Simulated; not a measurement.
Crystal: In.

```
In
1.0
    -1.62547    1.62547    2.47370
     1.62547   -1.62547    2.47370
     1.62547    1.62547   -2.47370
In
1
Cartesian
  0.0000 0.0000 0.0000
```

| Quantity | Value |
| --- | --- |
| Program | unnamed code |
| Task | relaxation of cell and atoms |
| Functional | HF |
| Potentials or basis | built-in PAW |
| Cutoff | 420 eV (not typed: the program's choice for these potentials) |
| k mesh | 6 × 6 × 6 |
| Occupations | fermi-dirac, width 0.05 eV |
| Spin | no spin polarisation |

At the start: volume 26.14 Å³/atom.

**Question.** How do energy, volume and symmetry change on relaxing?

**Answer.** It ends after 6 steps and the volume is 30.09 Å³/atom (+15.1 %); space group I4/mmm (No. 139, to 0.05 Å).

The path:
```tsv
step	energy change (eV)	largest force (eV/Å)	volume (Å³)
1	0.0000	0.0000	26.14
2	-0.0644	0.0000	28.65
3	-0.0711	0.0000	29.75
4	-0.0715	0.0000	30.08
5	-0.0715	0.0000	30.09
6	-0.0721	0.0000	30.09
```

Final structure:
```
CELL_PARAMETERS angstrom
-1.68691 1.68691 2.64306
1.68691 -1.68691 2.64306
1.68691 1.68691 -2.64306
ATOMIC_POSITIONS crystal
In 0.00000 0.00000 0.00000
```

Caveat: the k mesh is coarse (spacing up to 0.46 Å⁻¹), so the values aren't converged, least of all with exact exchange; the volume moved by over 15 %; the plane-wave basis is chosen anew once the cell has moved, so the energies of steps on either side of that aren't comparable; the volume moved by +15 % from the deposited cell, more than functionals usually miss; the PAW data sets come from PBE, with cores solved anew for the run's functional, which leaves a small shift of forces and pressure.

A run of the HF cell relaxation behind this took 66 s of wall time on 2 threads of Arm Neoverse V2, with a peak memory of 0.81 GiB. Command: `dft run input.yaml --threads 2 --pin off --max-ram 5632MiB --backend cpu --events-out ev --progress --plain --runs-dir out`. The host was shared with other jobs. The program was a development build.
